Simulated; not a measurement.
NiO₂: from the end of a run back to its start

The cell (6 atoms) is NiO₂ in the coordinates of a database entry, unrelaxed (space group C2/m, primitive cell doubled). Forces or pressure are large there, so the entry is far from the computed equilibrium and may be faulty or of a sample under other conditions, or the chosen U doesn't suit it. Source: COD entry 1522025, which need not be the ambient phase.

```
Ni O
1.0
    -2.43770    1.40705    0.00000
    -0.83038   -1.40705   -4.52531
    -4.04502   -1.40705    4.52531
Ni O
2 4
Cartesian
  0.0000 0.0000 0.0000
  -2.4377 -1.4070 0.0000
  -4.0863 -1.4070 1.0453
  -1.6486 0.0000 1.0453
  -5.6645 -1.4070 -1.0453
  -3.2268 0.0000 -1.0453
```

Site labels below count the atoms in this order, from 1.

Level of theory: DFT, PBE+U, PAW, plane waves, scalar-relativistic.

```
Hubbard term (Dudarev form) : U − J = 6.2 eV on Ni d, on Löwdin-orthonormalised all-electron atomic orbitals
Plane-wave cutoff           : 420 eV
k-point mesh                : 9×5×5 (Γ-centred)
Occupations                 : Fermi–Dirac smearing, 0.05 eV
```

Site moments are integrals over atomic spheres and don't add up to the total.

A static U favours moments and orbital order; the result depends on U and need not be the measured state.

A plain SCF has the search for lower states switched off and ends at the first converged state.

One run gave this history:

```json
{"iteration": "1", "Harris–Foulkes energy + 13951 (eV)": "0.5348", "largest residual (eV)": "1.07e+02", "M (μB)": "0.02", "absolute moment (μB)": "0.02"}
{"iteration": "2", "Harris–Foulkes energy + 13951 (eV)": "14.7736", "largest residual (eV)": "3.40e+00", "M (μB)": "0.00", "absolute moment (μB)": "0.07"}
{"iteration": "3", "Harris–Foulkes energy + 13951 (eV)": "15.0039", "largest residual (eV)": "2.18e+00", "M (μB)": "0.00", "absolute moment (μB)": "0.07"}
{"iteration": "4", "Harris–Foulkes energy + 13951 (eV)": "14.8230", "largest residual (eV)": "1.44e+00", "M (μB)": "0.00", "absolute moment (μB)": "0.07"}
{"iteration": "5", "Harris–Foulkes energy + 13951 (eV)": "14.6383", "largest residual (eV)": "2.97e-01", "M (μB)": "0.00", "absolute moment (μB)": "0.07"}
{"iteration": "6", "Harris–Foulkes energy + 13951 (eV)": "14.4768", "largest residual (eV)": "7.48e-02", "M (μB)": "0.00", "absolute moment (μB)": "0.07"}
{"iteration": "10", "Harris–Foulkes energy + 13951 (eV)": "14.3214", "largest residual (eV)": "3.51e-03", "M (μB)": "0.00", "absolute moment (μB)": "0.08"}
{"iteration": "15", "Harris–Foulkes energy + 13951 (eV)": "14.3043", "largest residual (eV)": "6.16e-03", "M (μB)": "0.00", "absolute moment (μB)": "0.09"}
{"iteration": "19", "Harris–Foulkes energy + 13951 (eV)": "14.3029", "largest residual (eV)": "1.70e-02", "M (μB)": "0.00", "absolute moment (μB)": "0.10"}
{"iteration": "24", "Harris–Foulkes energy + 13951 (eV)": "14.3016", "largest residual (eV)": "3.61e-02", "M (μB)": "0.00", "absolute moment (μB)": "0.12"}
{"iteration": "28", "Harris–Foulkes energy + 13951 (eV)": "14.3044", "largest residual (eV)": "6.21e-04", "M (μB)": "0.00", "absolute moment (μB)": "0.13"}
{"iteration": "33", "Harris–Foulkes energy + 13951 (eV)": "14.3037", "largest residual (eV)": "1.85e-05", "M (μB)": "0.00", "absolute moment (μB)": "0.26"}
{"iteration": "37", "Harris–Foulkes energy + 13951 (eV)": "14.3000", "largest residual (eV)": "9.15e-05", "M (μB)": "0.00", "absolute moment (μB)": "0.61"}
{"iteration": "42", "Harris–Foulkes energy + 13951 (eV)": "14.2784", "largest residual (eV)": "6.31e-04", "M (μB)": "0.00", "absolute moment (μB)": "1.54"}
{"iteration": "46", "Harris–Foulkes energy + 13951 (eV)": "14.2421", "largest residual (eV)": "1.05e-02", "M (μB)": "0.00", "absolute moment (μB)": "2.95"}
{"iteration": "51", "Harris–Foulkes energy + 13951 (eV)": "14.2440", "largest residual (eV)": "1.63e-03", "M (μB)": "0.00", "absolute moment (μB)": "2.82"}
{"iteration": "55", "Harris–Foulkes energy + 13951 (eV)": "14.2439", "largest residual (eV)": "1.65e-05", "M (μB)": "0.00", "absolute moment (μB)": "2.91"}
{"iteration": "60", "Harris–Foulkes energy + 13951 (eV)": "14.2438", "largest residual (eV)": "1.42e-08", "M (μB)": "0.00", "absolute moment (μB)": "2.95"}
```

It ended parallel moments on the metal, largely cancelled by opposed main-group moments, site moments Ni1 0.70, Ni2 0.70, O3 -0.33, O4 -0.33, O5 -0.33, O6 -0.33 μB, total 0.00 μB per cell, a gap of 0.13 eV on the k-mesh.

**Question.** These set-ups ended in different states. Which one gave the run above?
A. parallel moments scaled by 0.03, plain SCF [Ni1 0.06, Ni2 0.06 μB]
B. no spin polarisation
C. a moment on one site alone, plain SCF [Ni1 2.00 μB]

**Answer.** A. The others ended as follows, with energies against this run: “no spin polarisation” non-magnetic (no spin polarisation), +10.1 meV/atom; “a moment on one site alone, plain SCF” antiferromagnetic, +9.1 meV/atom.

Run times: 3 timed runs behind this (inputs of 6 atoms) needed 15 s to 2.6 min of wall time each, on 2 threads of Intel Xeon Platinum 8259CL (Skylake/Cascade Lake). Launch command: `dft run input.yaml --threads 2 --pin off --max-ram 5120MiB --backend cpu --events-out ev --progress --plain --runs-dir out`. The hosts were shared, and the program was a development build.
